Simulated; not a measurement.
# Varying the input for Hf2Au

The reference input for the program (plane-wave DFT with PAW):

```yaml
crystal:
  lattice:
    - [-1.61545, 1.61545, 5.80285]
    - [1.61545, -1.61545, 5.80285]
    - [1.61545, 1.61545, -5.80285]
  atoms:
    - { symbol: Hf, position: [0.34, 0.34, 0.0] }
    - { symbol: Hf, position: [0.66, 0.66, 0.0] }
    - { symbol: Au, position: [0.0, 0.0, 0.0] }
basis:
  ecutwfc: 420
kpoints:
  mp_grid: { grid: [6, 6, 6] }
hamiltonian:
  xc: pbe
scf:
  occupations: { method: gaussian, width: 0.1 }
output:
  forces: true
  stress: true
  eigenvalues: true
```

Command:

```bash
dft run input.yaml --threads 1 --pin off --max-ram 1331MiB --backend cpu --events-out ev --progress --plain --runs-dir out
```

The run converges in 7 SCF iterations on 30 irreducible k-points: pressure 3.15 GPa, largest force 0.573 eV/Å, no gap.

The inputs are trials, many of them unsound on purpose. Their numbers show the effect of the settings and aren't properties of the material. Each trial's input is given as a difference from the reference's; energies are extrapolated to zero smearing where there is one, and pressure is positive in compression. Charged cells sit in a uniform background, and their pressures hang on that convention.

**Question.** Trial 1:

```diff
 crystal:
   atoms:
-    - { symbol: Hf, position: [0.34, 0.34, 0.0] }
-    - { symbol: Hf, position: [0.66, 0.66, 0.0] }
+    - { symbol: Hf, position: [0.34, 0.34, 0.0], spin: -4.0 }
+    - { symbol: Hf, position: [0.66, 0.66, 0.0], spin: -4.0 }
 basis:
-  ecutwfc: 420
+  ecutwfc: "15 Ry"
+  ecutrho_ratio: 5
 scf:
+  lower_state_search: "off"
 output:
+  populations: true
+magnetization:
+  spin_polarized: true
```

How does this run end?

**Answer.** The run converges in 14 SCF iterations on 30 irreducible k-points: energy 6.01 eV per atom above the reference, pressure 7.34 GPa (unreliable at so low a cutoff), largest force 0.887 eV/Å (unreliable too), no gap, cell moment 0.00 μB. It warns that the cutoff lies under the recommended one, 420 eV for these potentials; that the starting moments were lost.

**Question.** Trial 2:

```diff
 kpoints:
-  mp_grid: { grid: [6, 6, 6] }
+  mp_grid: { grid: [4, 4, 4], shift: [0.5, 0.5, 0.5] }
 scf:
-  occupations: { method: gaussian, width: 0.1 }
+  occupations: { method: gaussian, width: "0.02 Ry" }
```

How does this run end?

**Answer.** The run converges in 6 SCF iterations on 11 irreducible k-points: energy 23.9 meV per atom below the reference, pressure 2.87 GPa, largest force 0.538 eV/Å, no gap.

**Question.** Trial 3:

```diff
 basis:
-  ecutwfc: 420
+  ecutwfc: 290
 kpoints:
-  mp_grid: { grid: [6, 6, 6] }
+  mp_grid: { grid: [1, 4, 3], shift: [0.25, 0.25, 0.25] }
 scf:
-  occupations: { method: gaussian, width: 0.1 }
+  occupations: { method: tetrahedron_uncorrected }
```

What happens?

**Answer.** The run converges in 8 SCF iterations on 12 irreducible k-points: energy 237 meV per atom above the reference, pressure 3.14 GPa, largest force 0.603 eV/Å, no gap. It warns that the printed bands weren't solved further after the SCF; that the cutoff lies under the recommended one, 420 eV for these potentials; that the mesh lowers the symmetry.

**Question.** Trial 4:

```diff
+total_charge: 1
 kpoints:
-  mp_grid: { grid: [6, 6, 6] }
+  mp_grid: { grid: [2, 2, 2] }
 scf:
-  occupations: { method: gaussian, width: 0.1 }
+  occupations: { method: fermi_dirac, width: "600 K" }
```

How does this run end?

**Answer.** The run converges in 9 SCF iterations on 4 irreducible k-points: pressure 13.14 GPa (with the neutralising background of the charged cell), largest force 0.475 eV/Å, no gap.

**Question.** Trial 5:

```diff
 kpoints:
-  mp_grid: { grid: [6, 6, 6] }
+  mp_grid: { kspacing: 0.58 }
```

What happens?

**Answer.** The run converges in 7 SCF iterations on 18 irreducible k-points: energy 9.36 meV per atom above the reference, pressure 3.36 GPa, largest force 0.333 eV/Å, no gap.

**Question.** Trial 6:

```diff
 basis:
-  ecutwfc: 420
+  ecutwfc: 230
 kpoints:
-  mp_grid: { grid: [6, 6, 6] }
+  mp_grid: { grid: [2, 2, 2] }
 hamiltonian:
-  xc: pbe
+  xc: pbesol
 scf:
+  n_extra_bands: 20
```

What does the program give?

**Answer.** The run converges in 7 SCF iterations on 4 irreducible k-points: pressure 1.34 GPa (unreliable at so low a cutoff), largest force 0.100 eV/Å (unreliable too), no gap. It warns that the cutoff lies under the recommended one, 420 eV for these potentials.

**Question.** Trial 7:

```diff
+total_charge: -2
 basis:
-  ecutwfc: 420
+  ecutwfc: 250
 kpoints:
-  mp_grid: { grid: [6, 6, 6] }
+  mp_grid: { kspacing: 0.65 }
 hamiltonian:
+  dispersion: none
 scf:
+  n_extra_bands: 1
+  mixing: { beta: 0.37, ndim: 4, preconditioner: ldos }
+  initial_density: { chi_scale: 0, normalization: atom }
+  max_iter: 94
+accuracy: medium
```

How does this run end?

**Answer.** The run converges in 11 SCF iterations on 18 irreducible k-points: pressure -13.33 GPa (with the neutralising background of the charged cell) (unreliable at so low a cutoff), largest force 0.702 eV/Å (unreliable too), no gap. It warns that the cutoff lies under the recommended one, 420 eV for these potentials.

**Question.** Trial 8 (origin moved):

```diff
 crystal:
   atoms:
-    - { symbol: Hf, position: [0.34, 0.34, 0.0] }
-    - { symbol: Hf, position: [0.66, 0.66, 0.0] }
-    - { symbol: Au, position: [0.0, 0.0, 0.0] }
+    - { symbol: Hf, position: [0.946, 0.985, 0.43] }
+    - { symbol: Hf, position: [1.266, 1.305, 0.43] }
+    - { symbol: Au, position: [0.606, 0.645, 0.43] }
 scf:
+  n_extra_bands: 2
+  convergence: { dr2_threshold: "1e-7 eV" }
```

What does the program give?

**Answer.** The run converges in 7 SCF iterations on 30 irreducible k-points: the reference's energy to 0.01 meV per atom, pressure 3.15 GPa, largest force 0.573 eV/Å, no gap. It warns that the SCF threshold is loose for the stress.

**Question.** Trial 9:

```diff
 basis:
-  ecutwfc: 420
+  ecutwfc: 620
+  precision: f64
 kpoints:
-  mp_grid: { grid: [6, 6, 6] }
+  mp_grid: { kspacing: 0.97 }
 hamiltonian:
+  dispersion: vdw-df
 scf:
-  occupations: { method: gaussian, width: 0.1 }
+  occupations: { method: tetrahedron }
+  mixing: { ndim: 3, globalisation: backtrack }
+  max_iter: 80
+  convergence: { dr2_threshold: "1e-6 eV" }
```

What does the program give?

**Answer.** The program refuses the input:

```text
Error: YAML parse error: error: line 17 column 15: hamiltonian.dispersion: `vdw-df` is not `none`, `rvv10`, `d3bj`, `d3bjatm`, `d4` or a map `{method: …, s8: …, a1: …, a2_bohr: …}` (numbers without units, a2 in bohr) or `{method: …, functional: …}`
```

Next try, with these keys changed back:

```diff
 hamiltonian:
-  dispersion: vdw-df
```

The run converges in 9 SCF iterations on 6 irreducible k-points: energy 51.9 meV per atom above the reference, pressure 2.68 GPa, largest force 0.771 eV/Å, no gap. It warns that the printed bands weren't solved further after the SCF; that the SCF threshold is loose for the forces; that the SCF threshold is loose for the stress; that forces and stress under tetrahedra may miss the energy's slope.

**Question.** Trial 10 (volume scaled):

```diff
 crystal:
   lattice:
-    - [-1.61545, 1.61545, 5.80285]
-    - [1.61545, -1.61545, 5.80285]
-    - [1.61545, 1.61545, -5.80285]
+    - [-1.5064930718, 1.5064930718, 5.4114663539]
+    - [1.5064930718, -1.5064930718, 5.4114663539]
+    - [1.5064930718, 1.5064930718, -5.4114663539]
 kpoints:
-  mp_grid: { grid: [6, 6, 6] }
+  mp_grid: { grid: [2, 2, 5] }
 hamiltonian:
-  xc: pbe
+  xc: pbesol
+  dispersion: d3bj
 scf:
-  occupations: { method: gaussian, width: 0.1 }
+  occupations: { method: cold, width: "0.005 Ry" }
```

How does this run end?

**Answer.** The run converges in 7 SCF iterations on 9 irreducible k-points: pressure 35.41 GPa, largest force 1.269 eV/Å, no gap. It warns that the mesh lowers the symmetry.

Wall time of the runs with 3 atoms in the input, where recorded: PBEsol single point, 3.5 s; PBEsol+D3(BJ) single point, 5.2 s; PBE single point (9 runs), 3.5 to 15 s each. They ran on one thread (processor not recorded). Each time covers all that its run computed. The program was a development build.
